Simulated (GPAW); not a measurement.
# CdI2 (P-3m1) in GPAW: single point with PBE

Aim: the single point of CdI2 with PBE.

Program: GPAW 26.7.0. These are calculated values, not measurements. Logs are shortened: lines on timing, memory, paths and dates and some standing lists are left out, and cuts for length are marked. The log counts tension as positive stress, the text compression.

**1. The structure**

Symmetry: P-3m1, No. 164, trigonal system. Conventional cell: a = 4.244 Å, b = 4.244 Å, c = 6.859 Å, α = 90.00°, β = 90.00°, γ = 120.00°. I (site symmetry 3m) has 3 Cd at 2.99 Å as nearest neighbours. Cd (site symmetry -3m) has 6 I at 2.99 Å as nearest neighbours.

**2. Single point, PBE**

File CdI2.xyz:

```xyz
3
Lattice="4.2440000000 0.0000000000 0.0000000000 -2.1220000000 3.6754118137 0.0000000000 0.0000000000 0.0000000000 6.8590000000" Properties=species:S:1:pos:R:3 pbc="T T T"
I      2.1220000002      1.2251372711      5.1497372000
I     -0.0000000002      2.4502745426      1.7092628000
Cd     0.0000000000      0.0000000000      0.0000000000
```

Potentials or basis: GPAW PAW data sets (gpaw-data 1.2.1), pw.

The run is started by

```
OMP_NUM_THREADS=1 gpaw run CdI2.xyz -p 'mode=PW(600),xc=PBE,kpts={size:(7,7,4),gamma:True},occupations={name:fermi-dirac,width:0.05},nbands=24,convergence={density:1e-05,energy:1e-05},maxiter=150,txt=gpaw.txt' --properties efs -w gs.gpw
```

The program printed:

```text
__  _  _
 | _ |_)|_||  |
 |__||  | ||/\| - 26.7.0

Input parameters:
  mode=PW(ecut=600.0),
  convergence={'density': 1e-05, 'energy': 1e-05},
  kpts=MonkhorstPack(size=[7, 7, 4], gamma=True),
  maxiter=150,
  nbands=24,
  occupations=Occupations(name='fermi-dirac', width=0.05),
  xc=XC(name='PBE')

Diagonalizing LCAO Hamiltonian
Converting LCAO to pw mode

             I

         I

       Cd

Atoms  # Å, Bohr magnetons
|   | symbol |         x |        y |        z |    initial magnetic moments |
|---|--------|-----------|----------|----------|-----------------------------|
| 0 |      I |  2.122000 | 1.225137 | 5.149737 | ( 0.0000,  0.0000,  0.0000) |
| 1 |      I | -0.000000 | 2.450275 | 1.709263 | ( 0.0000,  0.0000,  0.0000) |
| 2 |     Cd |  0.000000 | 0.000000 | 0.000000 | ( 0.0000,  0.0000,  0.0000) |

Unit cell  # Å
| periodic |         x |        y |        z |  lengths |     angles |
|----------|-----------|----------|----------|----------|------------|
|      yes |  4.244000 | 0.000000 | 0.000000 | 4.244000 |  90.000000 |
|      yes | -2.122000 | 3.675412 | 0.000000 | 4.244000 |  90.000000 |
|      yes |  0.000000 | 0.000000 | 6.859000 | 6.859000 | 120.000000 |

Number of symmetries: 12
Symmetry operations  # r_c * U_cc + t_c -> r_c
|    | kind |            matrix            |
|----|------|------------------------------|
|  0 |  σ   |  1, 1, 0,  0,-1, 0,  0, 0, 1 |
|  1 |  S6  |  1, 1, 0, -1, 0, 0,  0, 0,-1 |
|  2 |  E   |  1, 0, 0,  0, 1, 0,  0, 0, 1 |
|  3 |  C2  |  1, 0, 0, -1,-1, 0,  0, 0,-1 |
|  4 |  C2  |  0, 1, 0,  1, 0, 0,  0, 0,-1 |
|  5 |  C3  |  0, 1, 0, -1,-1, 0,  0, 0, 1 |
|  6 |  S6  |  0,-1, 0,  1, 1, 0,  0, 0,-1 |
|  7 |  σ   |  0,-1, 0, -1, 0, 0,  0, 0, 1 |
|  8 |  σ   | -1, 0, 0,  1, 1, 0,  0, 0, 1 |
|  9 |  i   | -1, 0, 0,  0,-1, 0,  0, 0,-1 |
| 10 |  C3  | -1,-1, 0,  1, 0, 0,  0, 0, 1 |
| 11 |  C2  | -1,-1, 0,  0, 1, 0,  0, 0,-1 |

BZ-sampling:
  Number of BZ points: 196
  Number of IBZ points: 28

  Monkhorst-Pack size: [7, 7, 4]
  Monkhorst-Pack shift: [0.0, 0.0, 0.125]

K-points  # in reciprocal-cell coordinates
|     |                                coordinates |     weight |
|-----|--------------------------------------------|------------|
|   0 | (  0.00000000,   0.00000000,   0.00000000) | 0.00510204 |
|   1 | (  0.00000000,   0.00000000,   0.25000000) | 0.01020408 |
|   2 | (  0.00000000,   0.00000000,   0.50000000) | 0.00510204 |
|   3 | (  0.14285714,   0.00000000,  -0.25000000) | 0.03061224 |
|   4 | (  0.14285714,   0.00000000,   0.00000000) | 0.03061224 |
|   5 | (  0.14285714,   0.00000000,   0.25000000) | 0.03061224 |
|   6 | (  0.14285714,   0.00000000,   0.50000000) | 0.03061224 |
|   7 | (  0.28571429,  -0.14285714,   0.00000000) | 0.03061224 |
|   8 | (  0.28571429,  -0.14285714,   0.25000000) | 0.06122449 |
|   9 | (  0.28571429,  -0.14285714,   0.50000000) | 0.03061224 |
| ... |                                            |            |
|  27 | (  0.42857143,   0.42857143,   0.50000000) | 0.03061224 |

Plane wave coefficients: 3616
Cutoff: 600.0 eV

Spin-components: 1 (collinear spins)
Bands:           24
Projectors:      16
Spin-degeneracy: 2
Datatype:        complex128

Parallelization:
  kpt:    1
  domain: 1
  band:   1

Density:
  Valence electrons: 26.0
  Components: 1
  Grid points: [24 24 40]
  Charge: 0.0  # |e|

Potential:
  Grid points: [24 24 40]

species:
  I:
    name:    Iodine
    Z:       53.0
    valence: 7
    core:    46
    charge:  0.0  # [|e|]
    compensation charges:
      type: gauss
      rc: 0.37  # [Å]
      lmax: 2
    cutoffs:
      filter: 2.06  # [Å]
      core: 2.90  # [Å]
    projectors
    | kind |    occ | energy [eV] | rcut [Å] |
    |------|--------|-------------|----------|
    |   5s |  2.000 |     -17.382 |    1.164 |
    |   5p |  5.000 |      -7.088 |    1.164 |
    |    s |        |       9.829 |    1.164 |
    |    p |        |      20.123 |    1.164 |
    |    d |        |       0.000 |    1.164 |

    Using partial waves for I as LCAO basis

  Cd:
    name:    Cadmium
    Z:       48.0
    valence: 12
    core:    36
    charge:  0.0  # [|e|]
    compensation charges:
      type: gauss
      rc: 0.38  # [Å]
      lmax: 2
    cutoffs:
      filter: 2.12  # [Å]
      core: 2.62  # [Å]
    projectors
    | kind |    occ | energy [eV] | rcut [Å] |
    |------|--------|-------------|----------|
    |   5s |  2.000 |      -5.655 |    1.191 |
    |   5p |  0.000 |      -1.186 |    1.228 |
    |   4d | 10.000 |     -11.739 |    1.164 |
    |    s |        |      21.556 |    1.191 |
    |    p |        |      26.026 |    1.228 |
    |    d |        |      15.473 |    1.164 |

    Using partial waves for Cd as LCAO basis

Reference energy: -539254.709669  # eV

eigensolver:
  PPCG
  Converge bands: occupied
  niter=2

density mixing:
  MSR1-Mixer
  Pratt-step length: 0.05
  Maximum mixing coefficient: 0.75
  Old densities: 10
  SVD Regularization: 0.005
  Good broyden scale: 1.0
  Trust region scale: 1.0
  Backstep threshold: 4.0
  History deletion threshold: 6.0
  Fourier metric: weight=20.0, sigma=0.015

occupation numbers:
  Fermi-Dirac:
    width: 0.0500  # eV

poisson solver:
  ecut: 4800.0  # eV

xc functional:
  name: PBE with 2 nearest neighbor stencil

convergence criteria:
- Maximum integral of absolute [dens]ity change: 1e-05 electrons / valence electron
- Maximum [total energy] change in last 3 cyles: 1e-05 eV / valence electron
- Maximum integral of absolute [eigenst]ate change: 4e-08 eV^2 / valence electron
maximum number of iterations: 150

SCF iterations
|iter     | |      energy | eigst |  dens |
|---------|-|-------------|-------|-------|
|iter:   1| |   -5.971129 | -0.80 |       |
|iter:   2| |   -5.891397 | -2.75 | -1.32 |
|iter:   3| |   -5.649481 | -1.76 | -1.36 |
|iter:   4| |   -5.647261 | -3.54 | -1.88 |
|iter:   5| |   -5.647198 | -4.09 | -2.43 |
|iter:   6| |   -5.647220c| -5.86 | -3.06 |
|iter:   7| |   -5.647222c| -6.84 | -3.62 |
|iter:   8| |   -5.647222c| -7.75c| -4.03 |
|iter:   9| |   -5.647222c| -8.01c| -4.71 |
|iter:  10| |   -5.647222c| -8.62c| -5.39c|

Converged in 10 steps
Energy contributions relative to reference atoms: (reference = -539254.709669)

Energy contributions:
  Kinetic:          24.673216
  Coulomb:         -21.933171
  Zero:              0.015389
  External:          0.000000
  Xc:               -8.402656
  Entropy:          -0.000000
  Spinorbit:         0.000000
  ----------------------------
  Free energy:      -5.647222
  Extrapolated:     -5.647222

dipole moment: (-6.938692, -12.018167, -22.428128)  # |e|*Ang

Fermi level: 4.311
Eigenvalues  # (at kpt = [0.000, 0.000, 0.000])
| band index |      eig [eV] | occ [0-2] |
|------------|---------------|-----------|
|          0 |        -9.209 |     2.000 |
|        ... |               |           |
|          5 |        -4.432 |     2.000 |
|          6 |        -4.432 |     2.000 |
|          7 |        -0.841 |     2.000 |
|          8 |         2.577 |     2.000 |
|          9 |         2.577 |     2.000 |
|         10 |         2.745 |     2.000 |
[... 8 lines left out ...]
|         19 |        12.149 |     0.000 |
|         20 |        12.149 |     0.000 |
|        ... |               |           |
|         23 |        13.214 |     0.000 |

Gap: 2.423 eV
Transition (v -> c):
  (s=0, k=5, n=12, [0.14, 0.00, 0.25]) -> (s=0, k=18, n=13, [0.43, 0.00, -0.25])
Direct/indirect transitions are different
Direct gap: 2.638 eV
Transition at: (s=0, k=0, n=12, [0.00, 0.00, 0.00])

Forces  # eV/Ang
|        x |        y |        z |
|----------|----------|----------|
| -0.00000 |  0.00000 | -0.11632 |  # I    0
| -0.00000 | -0.00000 |  0.11632 |  # I    1
|  0.00000 | -0.00000 |  0.00000 |  # Cd   2

Stress tensor  # eV/Ang^3
|         x |         y |         z |
|-----------|-----------|-----------|
| -0.011405 |  0.000000 |  0.000000 |
|  0.000000 | -0.011405 | -0.000000 |
|  0.000000 | -0.000000 | -0.011505 |

# Writing to gs.gpw (mode='')
```

It took 39 s on 1 thread of Arm Neoverse V1, shared host; peak memory 0.22 GiB.

What came out:

| Property | Result |
| --- | --- |
| Free energy | -5.6472 eV |
| Pressure | 1.8 GPa |
| Largest force | 0.116 eV/Å |
| Band gap on the k mesh | 2.42 eV, indirect (least direct gap 2.64 eV) |

Forces on the atoms (eV/Å):
```
I    0.000  0.000 -0.116
I    0.000  0.000  0.116
Cd   0.000  0.000  0.000
```

Caveat: spin-orbit coupling is left out, which moves the levels of the heavy elements; an odd mesh through Γ misses points on the zone boundary, where band edges often lie; this functional lacks dispersion, which binds the layers, so the pressure and a relaxed spacing across them are unreliable. PBE gaps usually lie below the measured ones, often by a third to a half.
